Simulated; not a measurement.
Here is a calculation.

Contents of input.yaml:

```yaml
crystal:
  lattice:
    - [3.256, 0.0, 0.0]
    - [0.0, 3.256, 0.0]
    - [0.0, 0.0, 3.256]
  atoms:
    - { symbol: Cu, position: [0.0, 0.0, 0.0] }
    - { symbol: Sc, position: [0.5, 0.5, 0.5] }
hamiltonian:
  xc: pbesol
  pseudopotentials: { kind: paw }
kpoints:
  mp_grid: { grid: [8, 8, 8] }
scf:
  occupations: { method: fermi_dirac, width: 0.05 }
output:
  forces: true
  stress: true
  eigenvalues: true
relax:
  f_tol: 0.01
  max_steps: 40
  cell: { stress_tol: 0.05, p_target: 30.0 }
```

Potentials or basis: built-in PAW.

Run with:

```console
$ dft run input.yaml --threads 2 --pin off --max-ram 5632MiB --backend cpu --events-out ev --progress --plain --runs-dir out
```

(1) Predict the relaxed cell.

(2) Estimate the space group after relaxing (to 0.05 Å).

Results:

(1) a = 3.000 Å, b = 3.000 Å, c = 3.000 Å, α = 90.00°, β = 90.00°, γ = 90.00°.

(2) Pm-3m (No. 221).

Run time: the PBEsol cell relaxation behind this (2 atoms in its input) took 4.7 s (wall time) on 2 threads of Arm Neoverse V2, with a peak memory of 0.32 GiB. The host was shared, and the program was a development build.
